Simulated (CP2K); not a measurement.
Runs of CP2K 2026.2 on Ta2Mo3. The cell holds a slab with vacuum, 5 atoms: a = 2.831 Å, b = 2.831 Å, c = 23.920 Å, α = 90.00°, β = 90.00°, γ = 110.71°. 

```tsv
level	potentials or basis	cell	k mesh	EPS_DEFAULT	MPI ranks	CUTOFF of the grids	cutoff of the non-local correlation (Ry)	gap on the mesh (eV)	largest force (eV/Å)
PBEsol	POTENTIAL_UZH Mo GTH-PBE-q14, Ta GTH-PBE-q13; DZVP-MOLOPT-PBE-GTH basis	as given	8 × 8 × 1	1.0E-9	4	675 Ry	-	none	(a)
vdW-DF-cx	POTENTIAL_UZH Mo GTH-PBE-q14, Ta GTH-PBE-q13; DZVP-MOLOPT-PBE-GTH basis	as given	8 × 8 × 1	1.0E-9	4	675 Ry	300	none	0.62
PBE	POTENTIAL_UZH Mo GTH-PBE-q14, Ta GTH-PBE-q13; DZVP-MOLOPT-PBE-GTH basis	as given	8 × 8 × 1	1.0E-9	4	675 Ry	-	none	0.59
rev-vdW-DF2	POTENTIAL_UZH Mo GTH-PBE-q14, Ta GTH-PBE-q13; DZVP-MOLOPT-PBE-GTH basis	as given	8 × 8 × 1	1.0E-9	4	675 Ry	300	none	0.57
LDA	POTENTIAL_UZH Mo GTH-PBE-q14, Ta GTH-PBE-q13; DZVP-MOLOPT-PBE-GTH basis	as given	8 × 8 × 1	1.0E-9	4	675 Ry	-	none	0.85
vdW-DF2	POTENTIAL_UZH Mo GTH-PBE-q14, Ta GTH-PBE-q13; DZVP-MOLOPT-PBE-GTH basis	as given	8 × 8 × 1	1.0E-9	4	675 Ry	300	none	0.57
PBE	POTENTIAL_UZH Mo GTH-PBE-q14, Ta GTH-PBE-q13; TZVP-MOLOPT-PBE-GTH basis	the (0 0 1) slab of TaMo, cut from the database cell, not relaxed	10 × 10 × 1	1.0E-10	2	450 Ry	-	none	0.62
```

Alike in all rows: task work function; no spin polarisation; smearing fermi-dirac 0.05 eV.

Problem. Estimate the missing entries.

Solution. (a) 0.68.

Caveats: the basis of atomic orbitals isn't converged, which shifts pressures, moduli and gaps; the potentials were made for another functional, which shifts forces and pressure (some runs).

A k mesh can miss the band edges, and the runs leave out spin-orbit coupling on Mo, Ta.

A gap of «none» marks a metal or a gap under the smearing width.

Not every run made on this cell is shown here.

Run times: 7 timed runs behind this took 39 s to 2.2 min of wall time each (median 41 s), on 2 to 4 MPI ranks of Arm Neoverse V2. Launch command of the longest: `OMP_NUM_THREADS=1 mpirun -n 2 cp2k.psmp -i ta2mo3_workfunction.inp -o ta2mo3_workfunction.out`. The hosts were shared with other jobs, which can slow a run.
